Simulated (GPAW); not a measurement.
# Cu3Pd (P4/mmm) in GPAW: a series of runs

The runs below take Cu3Pd through relaxation of cell and atoms, with PBEsol+D3(BJ), PBEsol+D3(BJ)+ATM, PBEsol+D4.

Program: GPAW 26.7.0. These are calculated values, not measurements. Logs are shortened: lines on timing, memory, paths and dates and some standing lists are left out, and cuts for length are marked. The log counts tension as positive stress, the text compression.

## 1. The structure

It takes space group P4/mmm (No. 123, tetragonal). Conventional cell: a = 3.697 Å, b = 3.697 Å, c = 3.659 Å, α = 90.00°, β = 90.00°, γ = 90.00°. Pd (site symmetry 4/mmm) has 12 Cu at 2.60 to 2.61 Å as nearest neighbours. Cu (site symmetry 4/mmm) has 8 Cu at 2.60 Å and 4 Pd at 2.61 Å as nearest neighbours. Cu (site symmetry mmm) is surrounded by 4 Pd at 2.60 Å and 8 Cu at 2.60 to 2.61 Å.

## 2. Relaxation of cell and atoms, PBEsol+D3(BJ)

Input file run.py:

```python
from ase import Atoms
from ase.calculators.mixing import SumCalculator
from ase.filters import FrechetCellFilter
from ase.io import write
from ase.optimize import BFGS
from dftd3.ase import DFTD3
from gpaw import GPAW, PW, setup_paths

setup_paths.insert(0, '.')

atoms = Atoms(['Pd', 'Cu', 'Cu', 'Cu'],
              cell=[[3.697, 0.0, 0.0],
                    [0.0, 3.697, 0.0],
                    [0.0, 0.0, 3.659]],
              scaled_positions=[[0.0, 0.0, 0.0],
                                [0.5, 0.5, 0.0],
                                [0.5, 0.0, 0.5],
                                [0.0, 0.5, 0.5]],
              pbc=True)

calc = GPAW(mode=PW(600),
            xc='PBEsol',
            kpts={'size': (5, 5, 5), 'gamma': True},
            occupations={'name': 'fermi-dirac', 'width': 0.05},
            nbands=45,
            convergence={'density': 1e-05, 'forces': 0.0001},
            maxiter=150,
            txt='gpaw.txt')
atoms.calc = SumCalculator([calc, DFTD3(method='pbesol', damping='d3bj')])
opt = BFGS(FrechetCellFilter(atoms), trajectory='relax.traj', logfile='-')
done = opt.run(fmax=0.02, steps=60)
calc.write('gs.gpw')
write('result.traj', atoms)
print('Converged:', done)
print('Cell:', atoms.cell.cellpar().round(4))
print('Volume:', round(atoms.get_volume(), 4))
print(atoms.get_scaled_positions().round(5))
```

Potentials or basis: PAW data sets generated in the run's folder for this functional, pw.

Run with:

```bash
> gpaw-setup -f PBEsol Cu Pd
> OMP_NUM_THREADS=1 python run.py
```

gpaw.txt:

```text
__  _  _
 | _ |_)|_||  |
 |__||  | ||/\| - 26.7.0

Input parameters:
  mode=PW(ecut=600.0),
  convergence={'density': 1e-05, 'forces': 0.0001},
  kpts=MonkhorstPack(size=(5, 5, 5), gamma=True),
  maxiter=150,
  nbands=45,
  occupations=Occupations(name='fermi-dirac', width=0.05),
  xc=XC(name='PBEsol')

Diagonalizing LCAO Hamiltonian
Converting LCAO to pw mode
   .--------.
  /|        |
 * |        |
 |Cu        |
 | .-Cu-----.
 |/    Cu  /
 Pd-------*

Atoms  # Å, Bohr magnetons
|   | symbol |        x |        y |        z |    initial magnetic moments |
|---|--------|----------|----------|----------|-----------------------------|
| 0 |     Pd | 0.000000 | 0.000000 | 0.000000 | ( 0.0000,  0.0000,  0.0000) |
| 1 |     Cu | 1.848500 | 1.848500 | 0.000000 | ( 0.0000,  0.0000,  0.0000) |
| 2 |     Cu | 1.848500 | 0.000000 | 1.829500 | ( 0.0000,  0.0000,  0.0000) |
| 3 |     Cu | 0.000000 | 1.848500 | 1.829500 | ( 0.0000,  0.0000,  0.0000) |

Unit cell  # Å
| periodic |        x |        y |        z |  lengths |    angles |
|----------|----------|----------|----------|----------|-----------|
|      yes | 3.697000 | 0.000000 | 0.000000 | 3.697000 | 90.000000 |
|      yes | 0.000000 | 3.697000 | 0.000000 | 3.697000 | 90.000000 |
|      yes | 0.000000 | 0.000000 | 3.659000 | 3.659000 | 90.000000 |

Number of symmetries: 16
Symmetry operations  # r_c * U_cc + t_c -> r_c
|    | kind |            matrix            |
|----|------|------------------------------|
|  0 |  E   |  1, 0, 0,  0, 1, 0,  0, 0, 1 |
|  1 |  σ   |  1, 0, 0,  0, 1, 0,  0, 0,-1 |
|  2 |  σ   |  1, 0, 0,  0,-1, 0,  0, 0, 1 |
|  3 |  C2  |  1, 0, 0,  0,-1, 0,  0, 0,-1 |
|  4 |  σ   |  0, 1, 0,  1, 0, 0,  0, 0, 1 |
|  5 |  C2  |  0, 1, 0,  1, 0, 0,  0, 0,-1 |
|  6 |  C4  |  0, 1, 0, -1, 0, 0,  0, 0, 1 |
|  7 |  S4  |  0, 1, 0, -1, 0, 0,  0, 0,-1 |
|  8 |  C4  |  0,-1, 0,  1, 0, 0,  0, 0, 1 |
|  9 |  S4  |  0,-1, 0,  1, 0, 0,  0, 0,-1 |
| 10 |  σ   |  0,-1, 0, -1, 0, 0,  0, 0, 1 |
| 11 |  C2  |  0,-1, 0, -1, 0, 0,  0, 0,-1 |
| 12 |  σ   | -1, 0, 0,  0, 1, 0,  0, 0, 1 |
| 13 |  C2  | -1, 0, 0,  0, 1, 0,  0, 0,-1 |
| 14 |  C2  | -1, 0, 0,  0,-1, 0,  0, 0, 1 |
| 15 |  i   | -1, 0, 0,  0,-1, 0,  0, 0,-1 |
[... 176 lines left out ...]
|         16 |         6.999 |     2.000 |
|         17 |         7.010 |     2.000 |
|         18 |         7.010 |     2.000 |
|         19 |         7.374 |     2.000 |
|         20 |         7.384 |     2.000 |
|         21 |         7.783 |     2.000 |
[... 8 lines left out ...]
|         30 |        20.330 |     0.000 |
|         31 |        20.330 |     0.000 |
|        ... |               |           |
|         44 |        33.359 |     0.000 |

No gap
No difference between direct/indirect transitions

Stress tensor  # eV/Ang^3
|        x |        y |        z |
|----------|----------|----------|
| 0.015139 | 0.000000 | 0.000000 |
| 0.000000 | 0.015139 | 0.000000 |
| 0.000000 | 0.000000 | 0.015183 |

Forces  # eV/Ang
|        x |        y |       z |
|----------|----------|---------|
| -0.00000 | -0.00000 | 0.00000 |  # Pd   0
|  0.00000 |  0.00000 | 0.00000 |  # Cu   1
| -0.00000 |  0.00000 | 0.00000 |  # Cu   2
|  0.00000 |  0.00000 | 0.00000 |  # Cu   3

Interpolating wave functions to new cell

        Cu
            Cu
             Cu
       Pd

Atoms  # Å, Bohr magnetons
|   | symbol |         x |         y |         z |    initial magnetic moments |
|---|--------|-----------|-----------|-----------|-----------------------------|
| 0 |     Pd | -0.000000 |  0.000000 | -0.000000 | ( 0.0000,  0.0000,  0.0000) |
| 1 |     Cu |  1.843608 |  1.843608 |  0.000000 | ( 0.0000,  0.0000,  0.0000) |
| 2 |     Cu |  1.843608 | -0.000000 |  1.824654 | ( 0.0000,  0.0000,  0.0000) |
| 3 |     Cu | -0.000000 |  1.843608 |  1.824654 | ( 0.0000,  0.0000,  0.0000) |

Unit cell  # Å
| periodic |         x |         y |        z |  lengths |    angles |
|----------|-----------|-----------|----------|----------|-----------|
|      yes |  3.687217 | -0.000000 | 0.000000 | 3.687217 | 90.000000 |
|      yes | -0.000000 |  3.687217 | 0.000000 | 3.687217 | 90.000000 |
|      yes |  0.000000 |  0.000000 | 3.649308 | 3.649308 | 90.000000 |

Number of symmetries: 16
Symmetry operations  # r_c * U_cc + t_c -> r_c
|    | kind |            matrix            |
|----|------|------------------------------|
|  0 |  E   |  1, 0, 0,  0, 1, 0,  0, 0, 1 |
|  1 |  σ   |  1, 0, 0,  0, 1, 0,  0, 0,-1 |
|  2 |  σ   |  1, 0, 0,  0,-1, 0,  0, 0, 1 |
|  3 |  C2  |  1, 0, 0,  0,-1, 0,  0, 0,-1 |
|  4 |  σ   |  0, 1, 0,  1, 0, 0,  0, 0, 1 |
|  5 |  C2  |  0, 1, 0,  1, 0, 0,  0, 0,-1 |
|  6 |  C4  |  0, 1, 0, -1, 0, 0,  0, 0, 1 |
|  7 |  S4  |  0, 1, 0, -1, 0, 0,  0, 0,-1 |
|  8 |  C4  |  0,-1, 0,  1, 0, 0,  0, 0, 1 |
|  9 |  S4  |  0,-1, 0,  1, 0, 0,  0, 0,-1 |
| 10 |  σ   |  0,-1, 0, -1, 0, 0,  0, 0, 1 |
| 11 |  C2  |  0,-1, 0, -1, 0, 0,  0, 0,-1 |
| 12 |  σ   | -1, 0, 0,  0, 1, 0,  0, 0, 1 |
| 13 |  C2  | -1, 0, 0,  0, 1, 0,  0, 0,-1 |
| 14 |  C2  | -1, 0, 0,  0,-1, 0,  0, 0, 1 |
| 15 |  i   | -1, 0, 0,  0,-1, 0,  0, 0,-1 |
[... 173 lines left out ...]
|         16 |         7.101 |     2.000 |
|         17 |         7.113 |     2.000 |
|         18 |         7.113 |     2.000 |
|         19 |         7.481 |     2.000 |
|         20 |         7.491 |     2.000 |
|         21 |         7.895 |     2.000 |
[... 8 lines left out ...]
|         30 |        20.487 |     0.000 |
|         31 |        20.487 |     0.000 |
|        ... |               |           |
|         44 |        33.580 |     0.000 |

No gap
No difference between direct/indirect transitions

Stress tensor  # eV/Ang^3
|        x |        y |        z |
|----------|----------|----------|
| 0.006955 | 0.000000 | 0.000000 |
| 0.000000 | 0.006955 | 0.000000 |
| 0.000000 | 0.000000 | 0.007271 |

Forces  # eV/Ang
|        x |        y |       z |
|----------|----------|---------|
|  0.00000 |  0.00000 | 0.00000 |  # Pd   0
| -0.00000 | -0.00000 | 0.00000 |  # Cu   1
|  0.00000 |  0.00000 | 0.00000 |  # Cu   2
|  0.00000 |  0.00000 | 0.00000 |  # Cu   3

Interpolating wave functions to new cell

        Cu
            Cu
             Cu
       Pd

Atoms  # Å, Bohr magnetons
|   | symbol |         x |         y |         z |    initial magnetic moments |
|---|--------|-----------|-----------|-----------|-----------------------------|
| 0 |     Pd | -0.000000 | -0.000000 | -0.000000 | ( 0.0000,  0.0000,  0.0000) |
| 1 |     Cu |  1.811666 |  1.811666 |  0.000000 | ( 0.0000,  0.0000,  0.0000) |
| 2 |     Cu |  1.811666 | -0.000000 |  1.792839 | ( 0.0000,  0.0000,  0.0000) |
| 3 |     Cu | -0.000000 |  1.811666 |  1.792839 | ( 0.0000,  0.0000,  0.0000) |

Unit cell  # Å
| periodic |         x |         y |        z |  lengths |    angles |
|----------|-----------|-----------|----------|----------|-----------|
|      yes |  3.623332 |  0.000000 | 0.000000 | 3.623332 | 90.000000 |
|      yes | -0.000000 |  3.623332 | 0.000000 | 3.623332 | 90.000000 |
|      yes |  0.000000 | -0.000000 | 3.585678 | 3.585678 | 90.000000 |

Number of symmetries: 16
Symmetry operations  # r_c * U_cc + t_c -> r_c
|    | kind |            matrix            |
|----|------|------------------------------|
|  0 |  E   |  1, 0, 0,  0, 1, 0,  0, 0, 1 |
|  1 |  σ   |  1, 0, 0,  0, 1, 0,  0, 0,-1 |
|  2 |  σ   |  1, 0, 0,  0,-1, 0,  0, 0, 1 |
|  3 |  C2  |  1, 0, 0,  0,-1, 0,  0, 0,-1 |
|  4 |  σ   |  0, 1, 0,  1, 0, 0,  0, 0, 1 |
|  5 |  C2  |  0, 1, 0,  1, 0, 0,  0, 0,-1 |
|  6 |  C4  |  0, 1, 0, -1, 0, 0,  0, 0, 1 |
|  7 |  S4  |  0, 1, 0, -1, 0, 0,  0, 0,-1 |
|  8 |  C4  |  0,-1, 0,  1, 0, 0,  0, 0, 1 |
|  9 |  S4  |  0,-1, 0,  1, 0, 0,  0, 0,-1 |
| 10 |  σ   |  0,-1, 0, -1, 0, 0,  0, 0, 1 |
| 11 |  C2  |  0,-1, 0, -1, 0, 0,  0, 0,-1 |
| 12 |  σ   | -1, 0, 0,  0, 1, 0,  0, 0, 1 |
| 13 |  C2  | -1, 0, 0,  0, 1, 0,  0, 0,-1 |
| 14 |  C2  | -1, 0, 0,  0,-1, 0,  0, 0, 1 |
| 15 |  i   | -1, 0, 0,  0,-1, 0,  0, 0,-1 |
[... 175 lines left out ...]
|         16 |         7.802 |     2.000 |
|         17 |         7.815 |     2.000 |
|         18 |         7.815 |     2.000 |
|         19 |         8.212 |     2.000 |
|         20 |         8.222 |     2.000 |
|         21 |         8.661 |     2.000 |
[... 8 lines left out ...]
|         30 |        21.547 |     0.000 |
|         31 |        21.547 |     0.000 |
|        ... |               |           |
|         44 |        35.068 |     0.000 |

No gap
No difference between direct/indirect transitions

Stress tensor  # eV/Ang^3
|         x |         y |         z |
|-----------|-----------|-----------|
| -0.056199 |  0.000000 |  0.000000 |
|  0.000000 | -0.056199 | -0.000000 |
|  0.000000 | -0.000000 | -0.054405 |

Forces  # eV/Ang
|        x |       y |       z |
|----------|---------|---------|
|  0.00000 | 0.00000 | 0.00000 |  # Pd   0
| -0.00000 | 0.00000 | 0.00000 |  # Cu   1
|  0.00000 | 0.00000 | 0.00000 |  # Cu   2
|  0.00000 | 0.00000 | 0.00000 |  # Cu   3

Interpolating wave functions to new cell

        Cu
            Cu
             Cu
       Pd

Atoms  # Å, Bohr magnetons
|   | symbol |         x |         y |        z |    initial magnetic moments |
|---|--------|-----------|-----------|----------|-----------------------------|
| 0 |     Pd | -0.000000 | -0.000000 | 0.000000 | ( 0.0000,  0.0000,  0.0000) |
| 1 |     Cu |  1.814718 |  1.814718 | 0.000000 | ( 0.0000,  0.0000,  0.0000) |
| 2 |     Cu |  1.814718 |  0.000000 | 1.795753 | ( 0.0000,  0.0000,  0.0000) |
| 3 |     Cu | -0.000000 |  1.814718 | 1.795753 | ( 0.0000,  0.0000,  0.0000) |

Unit cell  # Å
| periodic |         x |        y |        z |  lengths |    angles |
|----------|-----------|----------|----------|----------|-----------|
|      yes |  3.629437 | 0.000000 | 0.000000 | 3.629437 | 90.000000 |
|      yes | -0.000000 | 3.629437 | 0.000000 | 3.629437 | 90.000000 |
|      yes |  0.000000 | 0.000000 | 3.591505 | 3.591505 | 90.000000 |

Number of symmetries: 16
Symmetry operations  # r_c * U_cc + t_c -> r_c
|    | kind |            matrix            |
|----|------|------------------------------|
|  0 |  E   |  1, 0, 0,  0, 1, 0,  0, 0, 1 |
|  1 |  σ   |  1, 0, 0,  0, 1, 0,  0, 0,-1 |
|  2 |  σ   |  1, 0, 0,  0,-1, 0,  0, 0, 1 |
|  3 |  C2  |  1, 0, 0,  0,-1, 0,  0, 0,-1 |
|  4 |  σ   |  0, 1, 0,  1, 0, 0,  0, 0, 1 |
|  5 |  C2  |  0, 1, 0,  1, 0, 0,  0, 0,-1 |
|  6 |  C4  |  0, 1, 0, -1, 0, 0,  0, 0, 1 |
|  7 |  S4  |  0, 1, 0, -1, 0, 0,  0, 0,-1 |
|  8 |  C4  |  0,-1, 0,  1, 0, 0,  0, 0, 1 |
|  9 |  S4  |  0,-1, 0,  1, 0, 0,  0, 0,-1 |
| 10 |  σ   |  0,-1, 0, -1, 0, 0,  0, 0, 1 |
| 11 |  C2  |  0,-1, 0, -1, 0, 0,  0, 0,-1 |
| 12 |  σ   | -1, 0, 0,  0, 1, 0,  0, 0, 1 |
| 13 |  C2  | -1, 0, 0,  0, 1, 0,  0, 0,-1 |
| 14 |  C2  | -1, 0, 0,  0,-1, 0,  0, 0, 1 |
| 15 |  i   | -1, 0, 0,  0,-1, 0,  0, 0,-1 |
[... 173 lines left out ...]
|         16 |         7.734 |     2.000 |
|         17 |         7.747 |     2.000 |
|         18 |         7.747 |     2.000 |
|         19 |         8.141 |     2.000 |
|         20 |         8.151 |     2.000 |
|         21 |         8.586 |     2.000 |
[... 8 lines left out ...]
|         30 |        21.444 |     0.000 |
|         31 |        21.444 |     0.000 |
|        ... |               |           |
|         44 |        34.924 |     0.000 |

No gap
No difference between direct/indirect transitions

Stress tensor  # eV/Ang^3
|         x |         y |         z |
|-----------|-----------|-----------|
| -0.049487 |  0.000000 |  0.000000 |
|  0.000000 | -0.049487 |  0.000000 |
|  0.000000 |  0.000000 | -0.047792 |

Forces  # eV/Ang
|        x |        y |       z |
|----------|----------|---------|
|  0.00000 | -0.00000 | 0.00000 |  # Pd   0
|  0.00000 |  0.00000 | 0.00000 |  # Cu   1
|  0.00000 | -0.00000 | 0.00000 |  # Cu   2
| -0.00000 |  0.00000 | 0.00000 |  # Cu   3

# Writing to gs.gpw (mode='')
```

It took 2.3 min on 1 thread of Arm Neoverse V1, shared host; peak memory 0.24 GiB.

Results:

| Quantity | Value |
| --- | --- |
| Free energy | -19.9717 eV |
| Relaxed volume | 11.83 Å³/atom |
| Relaxed cell | a = 3.629 Å, b = 3.629 Å, c = 3.592 Å, α = 90.00°, β = 90.00°, γ = 90.00° |
| Space group after relaxing (to 0.05 Å) | Pm-3m (No. 221) |
| Energy gained by relaxing | 20.8 meV/atom |
| Ionic steps | 4 |
| Pressure after relaxing | -0.1 GPa |
| Band gap on the k mesh | none (metal or under the smearing width) |
| Dispersion energy per atom | -0.579 eV |

Step by step:
```tsv
step	energy change (eV)	largest force (eV/Å)	pressure (GPa)	volume (Å³)
1	0.0000	0.0000	-9.51	50.01
2	-0.0217	0.0000	-8.33	49.61
3	-0.0822	0.0000	0.92	47.07
4	-0.0830	0.0000	-0.07	47.31
```

Final structure:
```cif
data_structure
_symmetry_space_group_name_H-M 'P 1'
_symmetry_Int_Tables_number 1
_cell_length_a 3.6294
_cell_length_b 3.6294
_cell_length_c 3.5915
_cell_angle_alpha 90.000
_cell_angle_beta 90.000
_cell_angle_gamma 90.000
_cell_volume 47.31
loop_
_atom_site_label
_atom_site_type_symbol
_atom_site_fract_x
_atom_site_fract_y
_atom_site_fract_z
_atom_site_occupancy
Pd1 Pd 0.00000 0.00000 0.00000 1
Cu1 Cu 0.50000 0.50000 0.00000 1
Cu2 Cu 0.50000 0.00000 0.50000 1
Cu3 Cu 0.00000 0.50000 0.50000 1
```

Caveat: with these Cu and Au data sets, volumes or pressures lay over 1.5 % or 2 GPa off other programs in two to four cells of ten; the real-space grid changes only in steps as the cell moves; pairwise dispersion overbinds metals, which lowers pressure and volume.

## 3. Relaxation of cell and atoms, PBEsol+D3(BJ)+ATM

run.py, as its differences from that of step 2:

```diff
@@ -28,3 +28,3 @@
             txt='gpaw.txt')
-atoms.calc = SumCalculator([calc, DFTD3(method='pbesol', damping='d3bj')])
+atoms.calc = SumCalculator([calc, DFTD3(damping='d3bj', params_tweaks=dict(method='pbesol', atm=True))])
 opt = BFGS(FrechetCellFilter(atoms), trajectory='relax.traj', logfile='-')
```

Potentials or basis: PAW data sets generated in the run's folder for this functional, pw.

Run with:

```bash
> gpaw-setup -f PBEsol Cu Pd
> OMP_NUM_THREADS=1 python run.py
```

Wall time 2.4 min (1 thread of Arm Neoverse V1, shared host); peak memory 0.25 GiB.

Results (log left out):

- Free energy: -19.6084 eV
- Relaxed volume: 11.98 Å³/atom
- Relaxed cell: a = 3.645 Å, b = 3.645 Å, c = 3.607 Å, α = 90.00°, β = 90.00°, γ = 90.00°
- Space group after relaxing (to 0.05 Å): Pm-3m (No. 221)
- Energy gained by relaxing: 12.0 meV/atom
- Ionic steps: 4
- Pressure after relaxing: 0.0 GPa
- Band gap on the k mesh: none (metal or under the smearing width)
- Dispersion energy per atom: -0.482 eV

Stress tensor (GPa, compression positive):
```
 0.05  0.00  0.00
 0.00  0.05  0.00
 0.00  0.00 -0.18
```

The path:
| step | energy change (eV) | largest force (eV/Å) | pressure (GPa) | volume (Å³) |
| --- | --- | --- | --- | --- |
| 1 | 0.0000 | 0.0000 | -7.33 | 50.01 |
| 2 | -0.0128 | 0.0000 | -6.38 | 49.71 |
| 3 | -0.0478 | 0.0000 | 0.51 | 47.79 |
| 4 | -0.0481 | 0.0000 | -0.03 | 47.92 |

Final structure:
```
CELL_PARAMETERS angstrom
3.64495 0.00000 0.00000
0.00000 3.64495 0.00000
0.00000 0.00000 3.60698
ATOMIC_POSITIONS crystal
Pd 0.00000 0.00000 0.00000
Cu 0.50000 0.50000 0.00000
Cu 0.50000 0.00000 0.50000
Cu 0.00000 0.50000 0.50000
```

Levels at points of the mesh, in eV from the Fermi level:
| k point | band 22 | band 23 | band 24 | band 25 | band 26 | band 27 |
| --- | --- | --- | --- | --- | --- | --- |
| (0.00, 0.00, 0.00) | -0.58 | -0.52 | -0.52 | 1.78 | 1.78 | 2.00 |

Caveat: with these Cu and Au data sets, volumes or pressures lay over 1.5 % or 2 GPa off other programs in two to four cells of ten; the real-space grid changes only in steps as the cell moves; pairwise dispersion overbinds metals, which lowers pressure and volume.

## 4. Relaxation of cell and atoms, PBEsol+D4

run.py, as its differences from that of step 3:

```diff
@@ -5,3 +5,3 @@
 from ase.optimize import BFGS
-from dftd3.ase import DFTD3
+from dftd4.ase import DFTD4
 from gpaw import GPAW, PW, setup_paths
@@ -28,3 +28,3 @@
             txt='gpaw.txt')
-atoms.calc = SumCalculator([calc, DFTD3(damping='d3bj', params_tweaks=dict(method='pbesol', atm=True))])
+atoms.calc = SumCalculator([calc, DFTD4(method='pbesol')])
 opt = BFGS(FrechetCellFilter(atoms), trajectory='relax.traj', logfile='-')
```

Run with:

```bash
> gpaw-setup -f PBEsol Cu Pd
> OMP_NUM_THREADS=1 python run.py
```

Wall time 2.4 min (1 thread of Arm Neoverse V1, shared host); peak memory 0.24 GiB.

It converged, with:

| Quantity | Value |
| --- | --- |
| Free energy | -18.9717 eV |
| Relaxed volume | 12.07 Å³/atom |
| Relaxed cell | a = 3.654 Å, b = 3.654 Å, c = 3.616 Å, α = 90.00°, β = 90.00°, γ = 90.00° |
| Space group after relaxing (to 0.05 Å) | Pm-3m (No. 221) |
| Energy gained by relaxing | 8.1 meV/atom |
| Ionic steps | 4 |
| Pressure after relaxing | 0.0 GPa |
| Band gap on the k mesh | none (metal or under the smearing width) |
| Dispersion energy per atom | -0.320 eV |

Stress tensor (GPa, compression positive):
```
 0.05  0.00  0.00
 0.00  0.05  0.00
 0.00  0.00 -0.14
```

The path:
| step | energy change (eV) | largest force (eV/Å) | pressure (GPa) | volume (Å³) |
| --- | --- | --- | --- | --- |
| 1 | 0.0000 | 0.0000 | -6.01 | 50.01 |
| 2 | -0.0086 | 0.0000 | -5.23 | 49.76 |
| 3 | -0.0322 | 0.0000 | 0.34 | 48.17 |
| 4 | -0.0324 | 0.0000 | -0.02 | 48.27 |

Final structure:
```cif
data_structure
_symmetry_space_group_name_H-M 'P 1'
_symmetry_Int_Tables_number 1
_cell_length_a 3.6537
_cell_length_b 3.6537
_cell_length_c 3.6156
_cell_angle_alpha 90.000
_cell_angle_beta 90.000
_cell_angle_gamma 90.000
_cell_volume 48.27
loop_
_atom_site_label
_atom_site_type_symbol
_atom_site_fract_x
_atom_site_fract_y
_atom_site_fract_z
_atom_site_occupancy
Pd1 Pd 0.00000 0.00000 0.00000 1
Cu1 Cu 0.50000 0.50000 0.00000 1
Cu2 Cu 0.50000 0.00000 0.50000 1
Cu3 Cu 0.00000 0.50000 0.50000 1
```

Levels at points of the mesh, in eV from the Fermi level:
| k point | band 20 | band 21 | band 22 | band 23 | band 24 | band 25 | band 26 | band 27 | band 28 | band 29 |
| --- | --- | --- | --- | --- | --- | --- | --- | --- | --- | --- |
| (0.00, 0.00, 0.00) | -1.01 | -1.00 | -0.58 | -0.52 | -0.52 | 1.79 | 1.79 | 2.01 | 8.33 | 8.43 |

Caveat: with these Cu and Au data sets, volumes or pressures lay over 1.5 % or 2 GPa off other programs in two to four cells of ten; the real-space grid changes only in steps as the cell moves; pairwise dispersion overbinds metals, which lowers pressure and volume.

## 5. The runs side by side

```tsv
level	gap on the mesh (eV)	pressure (GPa)	relaxed volume (Å³/atom)
PBEsol+D3(BJ)	none	-0.1	11.83
PBEsol+D3(BJ)+ATM	none	0.0	11.98
PBEsol+D4	none	0.0	12.07
```

Alike in all rows: task relaxation of cell and atoms; potentials or basis PAW data sets generated in the run's folder for this functional, pw; no spin polarisation; cell relaxed; k mesh 5 × 5 × 5; cutoff (eV) 600; smearing fermi-dirac 0.05 eV.

Caveats: with these Cu and Au data sets, volumes or pressures lay over 1.5 % or 2 GPa off other programs in two to four cells of ten; the real-space grid changes only in steps as the cell moves; pairwise dispersion overbinds metals, which lowers pressure and volume.

Total energies depend on the potentials used, so only differences within one code and one set of settings carry meaning.
